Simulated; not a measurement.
This script for an optical spectrum of SnPbO3, space group Pm-3m with the Python package of the program (0.2.0) holds a mistake.

The script, `optics.py`:
```python
# -*- coding: utf-8 -*-
import dft as az
import numpy as np


def main():
    system = (
        az.Lattice.cubic(4.127671)
        .space_group(221)
        .atom("Sn", (0.5, 0.5, 0.5))
        .atom("Pb", (0.0, 0.0, 0.0))
        .atom("O", (0.5, 0.5, 0.0))
    )

    calc = (
        system.calculation()
        .functional("pbesol")
        .basis(470)
        .kpoints(4, 4, 4, spacing=0.3)
        .occupations("fixed")
        .scf(tolerance=1e-07)
        .optics(energy_step=0.1, nscf_kmesh=(6, 6, 6), broadening_width=0.2, scissors=0.5, spectra_wanted_up_to=8)
    )
    out = calc.run()
    spectra = out.optics()
    energy, filling = np.asarray(spectra.photon_energy_ev), spectra.band_filling
    gapped = filling.kind == "insulating"
    eps1 = np.asarray(filling.eps1 if gapped else filling.eps1_interband)[:3].mean(axis=0)
    eps2 = np.asarray(filling.eps2 if gapped else filling.eps2_interband)[:3].mean(axis=0)
    print("filling:", filling.kind, "- valid up to", round(spectra.valid_up_to_ev, 2), "eV,", spectra.n_bands, "bands")
    top = min(10, spectra.valid_up_to_ev)
    print("E (eV)    eps1      eps2")
    for e in np.arange(0.5, top + 0.01, 0.5):
        print(f"{e:5.1f} {np.interp(e, energy, eps1):9.3f} {np.interp(e, energy, eps2):9.3f}")
    if gapped:
        print("eps_inf, bands beyond those summed included:", np.round(filling.eps_inf[:3], 3))
    print("f-sum electrons:", np.round(filling.get("f_sum_n_eff"), 3))


if __name__ == "__main__":
    main()
```

Running `python optics.py` prints:
```text
Traceback (most recent call last):
  File "optics.py", line 41, in <module>
    main()
    ~~~~^^
  File "optics.py", line 19, in main
    .kpoints(4, 4, 4, spacing=0.3)
     ~~~~~~~^^^^^^^^^^^^^^^^^^^^^^
  ...
dft.errors.InputError: .kpoints(mesh=…, spacing=…): a call gives one of these, and each replaces what the others stated  [kpoints.mp_grid]
```
(Library frames cut from the traceback.)

Find the fault and give the corrected script.

The fault: mesh divisions and a spacing exclude each other. The correction:

```diff
--- before
+++ after
@@ -18,3 +18,3 @@
         .basis(470)
-        .kpoints(4, 4, 4, spacing=0.3)
+        .kpoints(4)
         .occupations("fixed")
```

With that change:

Output of `python optics.py`:
```text
DeckWarning: scf.convergence.dr2_threshold = 1e-7 eV is looser than 1e-11 eV, the default for `output.optics` on PAW and all-electron files: empty levels that such a close leaves unsettled move lines of the spectra; leave scf.convergence.dr2_threshold unset, or set it to the tightest value that every SCF of the run reaches
filling: insulating - valid up to 16.9 eV, 37 bands
E (eV)    eps1      eps2
  0.5     5.978     0.000
  1.0     6.094     0.000
  1.5     6.308     0.000
  2.0     6.665     0.000
  2.5     7.328     0.021
  3.0     8.194     0.615
  3.5     9.313     1.301
  4.0    10.979     2.705
  4.5    12.806     9.465
  5.0     2.808     9.123
  5.5     5.201     5.416
  6.0     3.596    11.233
  6.5     0.769     8.270
  7.0    -0.953     7.490
  7.5    -1.752     5.333
  8.0    -1.483     3.385
  8.5    -0.325     2.291
  9.0     0.227     2.616
  9.5     0.687     2.605
 10.0     0.694     2.619
eps_inf, bands beyond those summed included: [6.299 6.299 6.299]
f-sum electrons: [17.796 17.796 17.796]
```
(Warnings from the package without file and line.)

Caveats:
- The empty bands are shifted up by the scissors value typed.
- Spin-orbit coupling, which matters for elements this heavy, is left out.
- The structure comes from a database of computed cells and needn't be a stable or known phase.
- Independent-particle spectra on Kohn-Sham bands hold no excitons, and semilocal gaps are too small.
- It ran for 28 s on 1 thread of Intel(R) Xeon(R) Platinum 8259CL CPU @ 2.50GHz (Skylake/Cascade Lake), on a shared host, peak memory 0.62 GiB.

(A comment or docstring line of the script was reworded after the run, the code is as it ran; lines on the test bed's own set-up are left out of the output.)
